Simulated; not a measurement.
# Li8PbO6 — quadrupolar parameters

The cell is a computed structure from the Materials Project (it need not be an observed phase), taken as it stands.

Space group R-3:H (No. 148); a = 5.5119, c = 15.5830 Å, γ = 120.00°.

```
site  Wyckoff  site symmetry       x       y       z
 Li1       6c             3.  0.0000  0.0000  0.6539
 Li2      18f              1  0.6844  0.0358  0.5451
  Pb       3a            -3.  0.0000  0.0000  0.0000
   O      18f              1  0.9796  0.6592  0.4173
```

One atom of each set is listed; the run and its k-mesh use a cell of 15 atoms with edges of 6.09, 6.09, 6.09 Å.

Level of theory: DFT, PBE, plane waves and PAW, scalar-relativistic, 420 eV cutoff, Γ-centred 5×5×5 k-points, Fermi–Dirac smearing 0.02 eV.

Conventions: |V_zz| ≥ |V_yy| ≥ |V_xx|, η = (V_xx − V_yy)/V_zz, C_Q = eQV_zz/h.

⁷Li: I = 3/2, Q = -40.10 mb; O-17: I = 5/2, Q = -25.58 mb. Q values from Pyykkö, Mol. Phys. 116, 1328 (2018).

```
site  atoms                                               first shell  V_xx, V_yy, V_zz (10²¹ V/m²)     η  C_Q (MHz)
 Li1      2              6 O at 2.14–2.45 Å; also 6 Li at 2.51–2.69 Å         -0.027, -0.027, 0.054  0.00     -0.052
 Li2      6                    4 O at 1.87–1.99 Å; also 1 O at 3.21 Å          0.012, 0.081, -0.093  0.74      0.090
  Pb      1                                             6 O at 2.19 Å             2.06, 2.06, -4.11  0.00          –
   O      6  5 Li at 1.87–2.14 Å, 1 Pb at 2.19 Å; also 1 Li at 2.45 Å            -2.87, -3.59, 6.46  0.11      -4.00
```

An axis of threefold or higher order runs through Li1 and Pb, so V_zz lies along it and η is zero.

Pb has no stable isotope with a ground-state quadrupole moment in the table, so no C_Q is given.

Spin–orbit coupling is left out, which by the program's warning shifts gradients at and beside Pb by some per cent, and by up to a factor of two. With these PAW files V_zz is typically within 2 to 3 % of all-electron values, but misses above 10 % occur on Li.

The run took 17 s of wall time (17 s of CPU time) and 0.54 GiB at its peak, on 1 thread of Arm Neoverse V2 (aarch64; 8 cores open to the job, memory cap 2.5 GiB, no GPU), a shared host with a load of 0.5 a core.
